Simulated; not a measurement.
TiO₂ (P4_2/mnm): LDA against PBEsol and r²SCAN

```xyz
6
Lattice="4.5482 0.0000 0.0000 0.0000 4.5482 0.0000 0.0000 0.0000 2.9171" Properties=species:S:1:pos:R:3 pbc="T T T"
Ti    0.0000    0.0000    0.0000
Ti    2.2741    2.2741    1.4586
O     1.3825    1.3825    0.0000
O     0.8916    3.6566    1.4586
O     3.1657    3.1657    0.0000
O     3.6566    0.8916    1.4586
```

This cell (10.06 Å³ an atom) was relaxed by PAW under LDA, and each functional gets its own cell relaxed so. Quantity: elastic moduli (Hill averages, relaxed ions; θ_D from sound speeds over directions).

Runs: (1) LDA, all-electron LAPW, scalar-relativistic; k mesh 6×6×8, strains of ±0.008, fixed occupations, basis error target 1 meV/atom. (2) PBEsol, all-electron LAPW, scalar-relativistic; k mesh 4×4×6, strains of ±0.005, fixed occupations, basis error target 1 meV/atom. (3) r²SCAN, all-electron LAPW, scalar-relativistic; k mesh 6×6×8, strains of ±0.008, fixed occupations, basis error target 0.5 meV/atom.

Under LDA: B = 247 GPa, G = 115 GPa, C11 = 297 GPa, C33 = 530 GPa, C44 = 125 GPa, ν = 0.299, θ_D = 767 K.

Q: Which way does PBEsol move the volume, and by how much?

A: a = 4.591, c = 2.939 Å, 10.33 Å³ an atom: 2.7 % larger.

Q: What does PBEsol give for these quantities?

A: 

```csv
quantity,LDA,PBEsol,change
B,247 GPa,227 GPa,-8 %
G,115 GPa,112 GPa,-2 %
C11,297 GPa,277 GPa,-7 %
C33,530 GPa,500 GPa,-6 %
C44,125 GPa,120 GPa,-4 %
ν,0.299,0.288,-4 %
θ_D,767 K,762 K,under 1 %
```

Q: Which way does r²SCAN move the volume, and by how much?

A: a = 4.597, c = 2.954 Å, 10.40 Å³ an atom: 3.4 % larger.

Q: What does r²SCAN give for these quantities?

A: 

```json
{"quantity": "B", "LDA": "247 GPa", "r²SCAN": "234 GPa", "change": "-5 %"}
{"quantity": "G", "LDA": "115 GPa", "r²SCAN": "120 GPa", "change": "+4 %"}
{"quantity": "C11", "LDA": "297 GPa", "r²SCAN": "290 GPa", "change": "-2 %"}
{"quantity": "C33", "LDA": "530 GPa", "r²SCAN": "517 GPa", "change": "-2 %"}
{"quantity": "C44", "LDA": "125 GPa", "r²SCAN": "128 GPa", "change": "+2 %"}
{"quantity": "ν", "LDA": "0.299", "r²SCAN": "0.281", "change": "-6 %"}
{"quantity": "θ_D", "LDA": "767 K", "r²SCAN": "789 K", "change": "+3 %"}
```

Wall-clock times with 6 atoms in the input: PBEsol elastic-constant run, 7.4 min on 2 threads of Intel Xeon Platinum 8488C (Sapphire Rapids); LDA elastic-constant run, 9 min on 2 threads of AMD EPYC 9R45 (Zen 5); r2SCAN elastic-constant run, 37 min on 2 threads of Intel Xeon Platinum 8259CL (Skylake/Cascade Lake). Launch command: `dft run input.yaml --threads 2 --pin off --max-ram 6144MiB --backend cpu --events-out ev --progress --plain --runs-dir out`. The times give a sense of scale, and aren't a controlled comparison. The hosts were shared, so the times are rough. The program was a development build.
